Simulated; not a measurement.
## AlSbO3, one structure, two calculations

Cell: a computed structure from the Materials Project (it need not be an observed phase), ions relaxed with PBE at fixed cell.

```
CELL_PARAMETERS angstrom
5.11810 0.00000 0.00000
0.00762 5.50321 0.00000
0.00809 0.01664 11.53030
ATOMIC_POSITIONS crystal
Al 0.00231 0.91432 0.73946
Al 0.49739 0.41600 0.26060
Al 0.50259 0.58379 0.76064
Al 0.99765 0.08587 0.23939
Sb 0.49533 0.06883 0.56634
Sb 0.00422 0.56965 0.43371
Sb 0.99540 0.42936 0.93379
Sb 0.50507 0.93209 0.06627
O 0.64689 0.46532 0.39639
O 0.85300 0.96413 0.60352
O 0.14748 0.03725 0.10343
O 0.35304 0.53326 0.89647
O 0.47519 0.35703 0.65859
O 0.02489 0.85810 0.34124
O 0.97460 0.14122 0.84148
O 0.52484 0.64376 0.15876
O 0.66057 0.15023 0.20314
O 0.83955 0.64819 0.79666
O 0.16039 0.35147 0.29671
O 0.33960 0.85012 0.70339
```

Sites (sets of like atoms) are named by element and the number of their first atom in this list.

First run. Level of theory: DFT, PBE, plane waves and PAW, scalar-relativistic, 420 eV cutoff, Γ-centred 5×4×2 k-points, Fermi–Dirac smearing 0.02 eV.

| site | atom | V_zz (10²¹ V/m²) | η |
| --- | --- | --- | --- |
| Al2 | 2 | -1.70 | 0.26 |
| Al4 | 4 | -1.73 | 0.26 |
| Sb5 | 5 | -39.1 | 0.62 |
| Sb6 | 6 | -39.0 | 0.63 |
| Sb7 | 7 | -39.0 | 0.63 |
| Sb8 | 8 | -39.1 | 0.63 |
| O9 | 9 | 7.23 | 0.17 |
| O10 | 10 | 7.21 | 0.18 |
| O11 | 11 | 7.19 | 0.18 |
| O12 | 12 | 7.24 | 0.17 |
| O17 | 17 | -7.13 | 0.48 |
| O18 | 18 | -7.10 | 0.47 |
| O19 | 19 | -7.11 | 0.47 |
| O20 | 20 | -7.12 | 0.48 |

Second run. The same atoms and settings, except that the functional is r2SCAN and the cutoff is 500 eV.

Q: Given the first result, estimate the second.

A: 

```tsv
site	atom	V_zz	η	change of V_zz
Al2	2	-1.68	0.25	+0.02
Al4	4	-1.71	0.24	+0.02
Sb5	5	-41.0	0.62	-1.91
Sb6	6	-40.9	0.62	-1.92
Sb7	7	-41.0	0.62	-1.92
Sb8	8	-41.0	0.62	-1.91
O9	9	7.33	0.15	+0.10
O10	10	7.32	0.15	+0.11
O11	11	7.30	0.16	+0.11
O12	12	7.34	0.15	+0.10
O17	17	-7.10	0.53	+0.03
O18	18	-7.07	0.51	+0.03
O19	19	-7.08	0.52	+0.03
O20	20	-7.09	0.52	+0.03
```

The largest change of V_zz is on Sb7, from -39.0 to -41.0. In per cent, |V_zz| changes by -1 on Al, +5 on Sb, 0 to +1 on O (all sites that start above 0.5). The table leaves out 4 of the 18 sites, with |V_zz| up to 9.30; their tensors move by 0.10 at most along any direction. The statements above cover all sites.

Without spin–orbit coupling (the program notes it for Sb) the gradients can shift by some per cent, and by up to a factor of two, as the program warns.
For the first run: With these PAW files V_zz is typically within 2 to 3 % of all-electron values, but misses above 10 % occur on Sb.
For the second run: The largest force is 0.6 eV/Å, so the atoms aren't at the calculated equilibrium and relaxing them would move these values. With these PAW files V_zz is typically within 2 to 3 % of all-electron values, but misses above 10 % occur on Al, Sb.

Time and hardware: of two timed runs behind this (inputs of 20 atoms), the shorter took 2.2 min of wall time and the longer 3 min, on 2 threads of Arm Neoverse V1. Launch command: `dft run input.yaml --threads 2 --pin off --max-ram 5120MiB --backend cpu --events-out ev --progress --plain --runs-dir out`. The hosts were shared, and the program was a development build.
